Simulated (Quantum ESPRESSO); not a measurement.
# GaN (P1) in Quantum ESPRESSO: projected density of states with rev-vdW-DF2

Aim: the projected density of states of GaN with rev-vdW-DF2.

Program: Quantum ESPRESSO 7.5. These are calculated values, not measurements. Logs are shortened: lines on timing, memory, paths and dates and some standing lists are left out, and cuts for length are marked.

## 1. The structure

The typed cell holds 2 atoms: a = 3.025 Å, b = 3.257 Å, c = 3.307 Å, α = 51.39°, β = 57.00°, γ = 57.50°.

The cell comes from a database or a generator and needn't be the stable form of this composition.

## 2. Projected density of states, rev-vdW-DF2

pw.in

```
&CONTROL
  calculation = 'scf'
  prefix = 'pwscf'
  outdir = './tmp'
  pseudo_dir = './pseudo'
  tprnfor = .true.
  tstress = .true.
  disk_io = 'low'
/
&SYSTEM
  ibrav = 0
  nat = 2
  ntyp = 2
  ecutwfc = 45
  ecutrho = 360
  nbnd = 19
  input_dft = 'vdw-df2-b86r'
  occupations = 'smearing'
  smearing = 'mp'
  degauss = 0.00734986
/
&ELECTRONS
  conv_thr = 4d-10
  electron_maxstep = 120
  mixing_beta = 0.5
  diago_david_ndim = 4
  mixing_ndim = 4
/
ATOMIC_SPECIES
Ga    69.7230 ga_pbe_v1.4.uspp.F.UPF
N     14.0070 n_pbe_v1.2.uspp.F.UPF
CELL_PARAMETERS angstrom
   0.1762338800    2.1539029300    2.1171775100
   2.4553356000    0.1589258100    2.1344855800
   2.4741068700    2.1899822700    0.1401545300
ATOMIC_POSITIONS angstrom
Ga     0.2957426420    2.1778447784    2.0478066673
N      3.7097485005    3.3531664091    3.3632340577
K_POINTS automatic
9 9 9 0 0 0
```

nscf.in

```
&CONTROL
  calculation = 'nscf'
  prefix = 'pwscf'
  outdir = './tmp'
  pseudo_dir = './pseudo'
  disk_io = 'low'
/
&SYSTEM
  ibrav = 0
  nat = 2
  ntyp = 2
  ecutwfc = 45
  ecutrho = 360
  nbnd = 19
  input_dft = 'vdw-df2-b86r'
  occupations = 'tetrahedra_opt'
/
&ELECTRONS
  conv_thr = 1d-08
  electron_maxstep = 120
  mixing_beta = 0.5
  diago_david_ndim = 4
  mixing_ndim = 4
/
ATOMIC_SPECIES
Ga    69.7230 ga_pbe_v1.4.uspp.F.UPF
N     14.0070 n_pbe_v1.2.uspp.F.UPF
CELL_PARAMETERS angstrom
   0.1762338800    2.1539029300    2.1171775100
   2.4553356000    0.1589258100    2.1344855800
   2.4741068700    2.1899822700    0.1401545300
ATOMIC_POSITIONS angstrom
Ga     0.2957426420    2.1778447784    2.0478066673
N      3.7097485005    3.3531664091    3.3632340577
K_POINTS automatic
14 14 14 0 0 0
```

projwfc.in

```
&PROJWFC
  prefix = 'pwscf'
  outdir = './tmp'
  filpdos = 'p'
  Emin = -1
  Emax = 24
  DeltaE = 0.05
/
```

Potentials or basis: GBRV 1.5 PBE.

Started as:

```sh
$ OMP_NUM_THREADS=1 pw.x -in pw.in > pw.out
$ OMP_NUM_THREADS=1 pw.x -in nscf.in > nscf.out
$ OMP_NUM_THREADS=1 projwfc.x -in projwfc.in > projwfc.out
```

pw.out:

```text
This program is part of the open-source Quantum ESPRESSO suite
     for quantum simulation of materials; please cite
         "P. Giannozzi et al., J. Phys.:Condens. Matter 21 395502 (2009);
         "P. Giannozzi et al., J. Phys.:Condens. Matter 29 465901 (2017);
         "P. Giannozzi et al., J. Chem. Phys. 152 154105 (2020);
     in publications or presentations arising from this work. More details at

     IMPORTANT: XC functional enforced from input :
     Exchange-correlation= VDW-DF2-B86R
                           (   1   4  26   0   2   0   0)
     Any further DFT definition will be discarded
     Please, verify this is what you really want

     G-vector sticks info
     --------------------
     sticks:   dense  smooth     PW     G-vecs:    dense   smooth      PW
     Sum         855     433    151                15885     5627    1151

     Using Slab Decomposition

     bravais-lattice index     =            0
     lattice parameter (alat)  =       5.7171  a.u.
     unit-cell volume          =     137.4328 (a.u.)^3
     number of atoms/cell      =            2
     number of atomic types    =            2
     number of electrons       =        24.00
     number of Kohn-Sham states=           19
     kinetic-energy cutoff     =      45.0000  Ry
     charge density cutoff     =     360.0000  Ry
     scf convergence threshold =      4.0E-10
     mixing beta               =       0.5000
     number of iterations used =            4  plain     mixing
     Exchange-correlation= VDW-DF2-B86R
                           (   1   4  26   0   2   0   0)

     celldm(1)=   5.717100  celldm(2)=   0.000000  celldm(3)=   0.000000
     celldm(4)=   0.000000  celldm(5)=   0.000000  celldm(6)=   0.000000

     crystal axes: (cart. coord. in units of alat)
               a(1) = (   0.058252   0.711950   0.699810 )
               a(2) = (   0.811585   0.052531   0.705531 )
               a(3) = (   0.817790   0.723875   0.046327 )

     reciprocal axes: (cart. coord. in units 2 pi/alat)
               b(1) = ( -0.691103  0.733382  0.740382 )
               b(2) = (  0.643935 -0.774473  0.734306 )
               b(3) = (  0.632987  0.716357 -0.781473 )

     PseudoPot. # 1 for Ga read from file:
     ga_pbe_v1.4.uspp.F.UPF
     Pseudo is Ultrasoft + core correction, Zval = 19.0
     Generated by new atomic code, or converted to UPF format
     Using radial grid of  871 points,  6 beta functions with:
                l(1) =   0
                l(2) =   0
                l(3) =   1
                l(4) =   1
                l(5) =   2
                l(6) =   2
     Q(r) pseudized with  8 coefficients,  rinner =    1.250   1.250   1.250
                                                       1.250   1.250

     PseudoPot. # 2 for N  read from file:
     n_pbe_v1.2.uspp.F.UPF
     Pseudo is Ultrasoft + core correction, Zval =  5.0
     Generated by new atomic code, or converted to UPF format
     Using radial grid of  729 points,  4 beta functions with:
                l(1) =   0
                l(2) =   0
                l(3) =   1
                l(4) =   1
     Q(r) pseudized with  8 coefficients,  rinner =    0.900   0.900   0.900

     atomic species   valence    mass     pseudopotential
     Ga               19.00    69.72300     Ga( 1.00)
     N                 5.00    14.00700     N ( 1.00)

     No symmetry found

   Cartesian axes

     site n.     atom                  positions (alat units)
         1        Ga     tau(   1) = (   0.0977546   0.7198633   0.6768806  )
         2        N      tau(   2) = (   1.2262176   1.1083532   1.1116810  )

     number of k points=   365  Methfessel-Paxton smearing, width (Ry)=  0.0073

     Number of k-points >= 100: set verbosity='high' to print them.

     Dense  grid:    15885 G-vectors     FFT dimensions: (  36,  40,  40)

     Smooth grid:     5627 G-vectors     FFT dimensions: (  25,  27,  27)

     Initial potential from superposition of free atoms

     starting charge      23.0000, renormalised to      24.0000

     %%%%%%%%%%%%%%%%%%%%%%%%%%%%%%%%%%%%%%%%%%%%%%%%%%%%%%%%%%%%%%%%%%%%%%%%
     %                                                                      %
     % You are using vdW-DF, which was implemented by the Thonhauser group. %
     % Please cite the following two papers that made this development      %
     % possible and the two reviews that describe the various versions:     %
     %                                                                      %
     %   T. Thonhauser et al., PRL 115, 136402 (2015).                      %
     %   T. Thonhauser et al., PRB 76, 125112 (2007).                       %
     %   K. Berland et al., Rep. Prog. Phys. 78, 066501 (2015).             %
     %   D.C. Langreth et al., J. Phys.: Condens. Matter 21, 084203 (2009). %
     %                                                                      %
     % If you are calculating stress with vdW-DF, please also cite:         %
     %                                                                      %
     %   R. Sabatini et al., J. Phys.: Condens. Matter 24, 424209 (2012).   %
     %                                                                      %
     %%%%%%%%%%%%%%%%%%%%%%%%%%%%%%%%%%%%%%%%%%%%%%%%%%%%%%%%%%%%%%%%%%%%%%%%

     %%%%%%%%%%%%%%%%%%%%%%%%%%%%%%%%%%%%%%%%%%%%%%%%%%%%%%%%%%%%%%%%%%%%%%%%
     %                                                                      %
     %  vdW-DF NEWS:                                                        %
     %                                                                      %
     %  * vdW-DF3 is now available. DOI: 10.1021/acs.jctc.0c00471           %
     %    use with input_dft = 'vdW-DF3-opt1' or 'vdW-DF3-opt2'             %
     %                                                                      %
     %  * Unscreened and range-separated hybrid vdW-DF-cx functionals       %
     %    DOI: 10.1063/1.4986522 and 10.1088/1361-648X/ac2ad2               %
     %    use with input_dft = 'vdW-DF-cx0'    and 'vdW-DF-ahcx'            %
     %  * Unscreened and range-separated hybrid vdW-DF2-b86r functionals    %
     %    DOI: 10.1063/1.4986522 and DOI: 10.1103/PhysRevX.12.041003        %
     %    use with input_dft = 'vdW-DF2-br0' and 'vdW-DF2-ahbr'             %
     %                                                                      %
     %%%%%%%%%%%%%%%%%%%%%%%%%%%%%%%%%%%%%%%%%%%%%%%%%%%%%%%%%%%%%%%%%%%%%%%%

     Starting wfcs are   16 randomized atomic wfcs +    3 random wfcs

     Self-consistent Calculation

     iteration #  1     ecut=    45.00 Ry     beta= 0.50
     Davidson diagonalization with overlap
     ethr =  1.00E-02,  avg # of iterations =  4.2

     total energy              =    -431.43777198 Ry
     estimated scf accuracy    <       7.18799200 Ry

     iteration #  2     ecut=    45.00 Ry     beta= 0.50
     Davidson diagonalization with overlap
     ethr =  1.00E-02,  avg # of iterations =  2.0

     total energy              =    -434.71615208 Ry
     estimated scf accuracy    <       2.39736589 Ry

     iteration #  3     ecut=    45.00 Ry     beta= 0.50
     Davidson diagonalization with overlap
     ethr =  9.99E-03,  avg # of iterations =  1.3

     total energy              =    -434.98791911 Ry
     estimated scf accuracy    <       0.16228023 Ry

     iteration #  4     ecut=    45.00 Ry     beta= 0.50
     Davidson diagonalization with overlap
     ethr =  6.76E-04,  avg # of iterations =  1.0

     total energy              =    -434.96621094 Ry
     estimated scf accuracy    <       0.04850253 Ry

     iteration #  5     ecut=    45.00 Ry     beta= 0.50
     Davidson diagonalization with overlap
     ethr =  2.02E-04,  avg # of iterations =  2.1

     total energy              =    -434.97943189 Ry
     estimated scf accuracy    <       0.00200336 Ry

     iteration #  6     ecut=    45.00 Ry     beta= 0.50
     Davidson diagonalization with overlap
     ethr =  8.35E-06,  avg # of iterations =  2.6

     total energy              =    -434.97996743 Ry
     estimated scf accuracy    <       0.00002512 Ry

     iteration #  7     ecut=    45.00 Ry     beta= 0.50
     Davidson diagonalization with overlap
     ethr =  1.05E-07,  avg # of iterations =  2.8

     total energy              =    -434.97997673 Ry
     estimated scf accuracy    <       0.00000141 Ry

     iteration #  8     ecut=    45.00 Ry     beta= 0.50
     Davidson diagonalization with overlap
     ethr =  5.89E-09,  avg # of iterations =  2.3

     total energy              =    -434.97997715 Ry
     estimated scf accuracy    <       0.00000009 Ry

     iteration #  9     ecut=    45.00 Ry     beta= 0.50
     Davidson diagonalization with overlap
     ethr =  3.65E-10,  avg # of iterations =  2.0

     total energy              =    -434.97997717 Ry
     estimated scf accuracy    <          1.5E-09 Ry

     iteration # 10     ecut=    45.00 Ry     beta= 0.50
     Davidson diagonalization with overlap
     ethr =  6.05E-12,  avg # of iterations =  3.1

     End of self-consistent calculation

     Number of k-points >= 100: set verbosity='high' to print the bands.

     the Fermi energy is    13.5556 ev

!    total energy              =    -434.97997717 Ry
     estimated scf accuracy    <          1.7E-10 Ry
     smearing contrib. (-TS)   =       0.00000000 Ry
     internal energy E=F+TS    =    -434.97997717 Ry

     The total energy is F=E-TS. E is the sum of the following terms:
     one-electron contribution =    -324.32938118 Ry
     hartree contribution      =     176.02678323 Ry
     xc contribution           =     -53.71030414 Ry
     ewald contribution        =    -232.96707508 Ry

     convergence has been achieved in  10 iterations

     Forces acting on atoms (cartesian axes, Ry/au):

     atom    1 type  1   force =    -0.24511511   -0.15906686    0.13538395
     atom    2 type  2   force =     0.24511511    0.15906686   -0.13538395

     Total force =     0.455439     Total SCF correction =     0.000163

     Computing stress (Cartesian axis) and pressure

          total   stress  (Ry/bohr**3)                   (kbar)     P=      516.22
   0.00233470   0.00123384  -0.00204191          343.45      181.50     -300.37
   0.00123384   0.00447102  -0.00359507          181.50      657.71     -528.85
  -0.00204191  -0.00359507   0.00372177         -300.37     -528.85      547.49

=------------------------------------------------------------------------------=
   JOB DONE.
=------------------------------------------------------------------------------=
```

Run time: 7.4 min. Hardware: 1 thread of Intel Xeon Platinum 8488C (Sapphire Rapids), shared host; peak memory 0.32 GiB.

What came out:

```yaml
Free_energy: -5918.2041 eV
Pressure: 51.6 GPa
Largest_force: 8.280 eV/Å
Band_gap_on_the_k_mesh: 1.67 eV, direct
Loewdin_charges: Ga +0.75; N -0.72 e
```

Forces in eV/Å, atoms in the order of the input:
```
Ga  -6.302 -4.090  3.481
N    6.302  4.090 -3.481
```

Levels at points of the mesh, in eV from the valence-band top:
```tsv
k point	band 10	band 11	band 12	band 13	band 14	band 15
(0.00, 0.00, 0.00)	-0.85	-0.29	0.00	1.67	9.69	11.58
```

States per cell in windows of 1 eV (zero at the valence-band top; states under -8 eV left out):
```csv
from (eV),total,N#2 p wfc2,Ga#1 p wfc4,Ga#1 s wfc3,N#2 s wfc1,Ga#1 d wfc2,Ga#1 p wfc1
-8.0,0.41,0.22,0.06,0.10,0.01,0.01,0.00
-7.0,0.82,0.45,0.13,0.18,0.04,0.03,0.00
-6.0,0.44,0.24,0.08,0.06,0.04,0.02,0.00
-5.0,0.73,0.44,0.18,0.05,0.03,0.02,0.00
-4.0,0.92,0.63,0.20,0.04,0.03,0.02,0.00
-3.0,1.15,0.86,0.20,0.03,0.02,0.03,0.00
-2.0,1.01,0.83,0.12,0.01,0.01,0.03,0.00
-1.0,0.48,0.43,0.03,0.00,0.00,0.01,0.00
0.0,0.00,0.00,0.00,0.00,0.00,0.00,0.00
1.0,0.00,0.00,0.00,0.00,0.00,0.00,0.00
2.0,0.06,0.01,0.02,0.01,0.01,0.00,0.00
3.0,0.30,0.04,0.13,0.06,0.05,0.00,0.00
4.0,0.62,0.11,0.26,0.11,0.10,0.00,0.00
5.0,0.64,0.13,0.25,0.12,0.10,0.00,0.00
6.0,0.64,0.16,0.24,0.13,0.04,0.00,0.00
7.0,1.01,0.25,0.39,0.22,0.04,0.00,0.00
```

Caveat: the potentials were made for another functional, which shifts forces and pressure; this smearing can shift energies of a crystal with a gap; so large a pressure means that the cell lies far from this level's equilibrium, or that cutoff or potentials fall short.

## 3. For comparison

An earlier run on the cell as given: functional PBE; potentials or basis SSSP 1.3 efficiency PBE; cutoff 952 eV; density cutoff 7619 eV; k mesh 11 × 11 × 11; occupations fermi-dirac, width 0.05 eV; no spin polarisation.

- Pressure: 55.1 GPa
- Largest force: 8.452 eV/Å
- Band gap on the k mesh: 1.77 eV, direct
